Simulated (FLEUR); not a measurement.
Crystal: Sc2C.

```
Sc C
1.0
     3.33284    0.00000    0.00000
    -1.66642    2.88632    0.00000
     0.00000    0.00000    5.64987
Sc C
2 1
Direct
  0.33333 0.66667 0.28244
  0.66667 0.33333 0.71756
  0.00000 0.00000 0.50000
```

The cell comes from a database or a generator and needn't be the stable form of this composition.

| Property | Result |
| --- | --- |
| Program | FLEUR MaX-R8.1 (later development tree) |
| Task | single point |
| Functional | PBE |
| Potentials or basis | all-electron |
| Basis | FLAPW |
| Kmax | 4.17 1/bohr |
| k mesh | 9 × 9 × 5 |
| Occupations | fermi-dirac, width 0.05 eV |
| Spin | no spin polarisation |
| Gmax | 12.9 1/bohr |
| Muffin-tin radii | Sc 2.2, C 1.68 bohr |
| lmax | Sc 9, C 8 |
| Local orbitals a species | Sc 5, C 3 |
| Max iterations | 60 |
| Mixing factor | 0.05 |
| Mixer | Anderson |
| Mixer history | 15 |
| Density convergence | 1e-05 me/bohr^3 |

On this cell: largest force 0.064 eV/Å; band gap on the k mesh none (metal or under the smearing width).

The same run follows on a disturbed copy (atoms moved at random, drawn with an rms of 0.05 Å):

```xyz
3
Lattice="3.3328 0.0000 0.0000 -1.6664 2.8863 0.0000 0.0000 0.0000 5.6499" Properties=species:S:1:pos:R:3 pbc="T T T"
Sc   -0.0054    1.9416    1.5448
Sc    1.6781    0.9288    4.0021
C     0.0008    0.0153    2.7927
```

**Question.** What changes?

**Answer.** The energy (extrapolated to zero smearing) moves by +2.7 meV/atom; largest force 0.260 eV/Å; band gap on the k mesh none (metal or under the smearing width).

Forces in eV/Å, atoms in the order of the input:
```
Sc   0.046 -0.095  0.126
Sc  -0.072  0.246  0.044
C    0.025 -0.151 -0.170
```

Timing: of two timed runs behind this (PBE single point; inputs of 3 atoms), the shorter took 1.9 min of wall time and the longer 28 min, on one thread of Arm Neoverse V1. Launch command: `inpgen -f crystal.txt -profile fastHighL; fleur_MPI`. The hosts were shared with other jobs.
